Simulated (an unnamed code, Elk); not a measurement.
## SnO2: how strain makes field gradients

```
CELL_PARAMETERS angstrom
4.73735 0.00000 0.00000
0.00000 4.73735 0.00000
0.00000 0.00000 3.18640
ATOMIC_POSITIONS crystal
Sn 0.00000 0.00000 0.00000
Sn 0.50000 0.50000 0.50000
O 0.30562 0.30562 0.00000
O 0.19438 0.80562 0.50000
O 0.69438 0.69438 0.00000
O 0.80562 0.19438 0.50000
```

Atom numbers follow the list: Sn1, Sn2, O3, O4, O5, O6.

The conventional cell has a = 4.737 Å, b = 4.737 Å, c = 3.186 Å, α = 90.00°, β = 90.00°, γ = 90.00°. Sn (atom 1) has 6 O at 2.05 to 2.06 Å as nearest neighbours. Around O (atom 3) lie 3 Sn at 2.05 to 2.06 Å.

The cell comes from COD entry 2101853, which wasn't checked; take it as a given geometry.

Theory: DFT, PBE, all-electron APW+lo, Dirac cores, scalar-relativistic bands (Elk 11.2.3 with local patches).

Sampling and basis: a Γ-centred 4×4×6 k mesh, Fermi–Dirac smearing of 0.0272 eV, R·Kmax = 7.5 on the mean sphere radius, lmax = 10, no spin polarisation; the unnamed code's LAPW agrees with Elk's plain run of this crystal within 0.15 eV in the gap (where the two part, Elk's levels and gaps are left out).

The cell is scaled evenly. Fractional coordinates are held (clamped ions).

The columns are Cartesian components of the electric field gradient at the nuclei, in 10²¹ V/m².

Spin–orbit coupling is left out, which moves gradients at and beside heavy atoms by some per cent and at worst by a factor of two.

Only quantities that a quadratic follows smoothly over the whole series are listed; rougher ones are left out.

```tsv
ln(V/Vcell)	Vzz at Sn1	Vzz at O3
-0.0619	-4.95	4.43
-0.0408	-4.85	4.51
-0.0202	-4.76	4.60
-0.0101	-4.72	4.64
0.0000	-4.68	4.69
0.0100	-4.64	4.73
0.0198	-4.60	4.77
0.0583	-4.46	4.94
```

**Question.** Fit the series and give the gradient–strain slopes.

**Answer.** Least-squares fits y = p0 + p1 x + p2 x² to the rows give Vzz at Sn1: p1 = 4.04, p2 = -5.2; Vzz at O3: p1 = 4.27, p2 = 1.7. The slopes p1 are in 10²¹ V/m² per unit strain, for clamped ions.

**Question.** One run, at ln(V/Vcell) = 0.0392, is withheld. Predict its row.

**Answer.** The fits give -4.53, 4.86; the run gave -4.53, 4.85.

Wall times with 6 atoms in the input: unnamed code, 96 s on 2 threads of Arm Neoverse V2. Time covers all that its run computed. The hosts were shared with other jobs. The unnamed code was a development build.
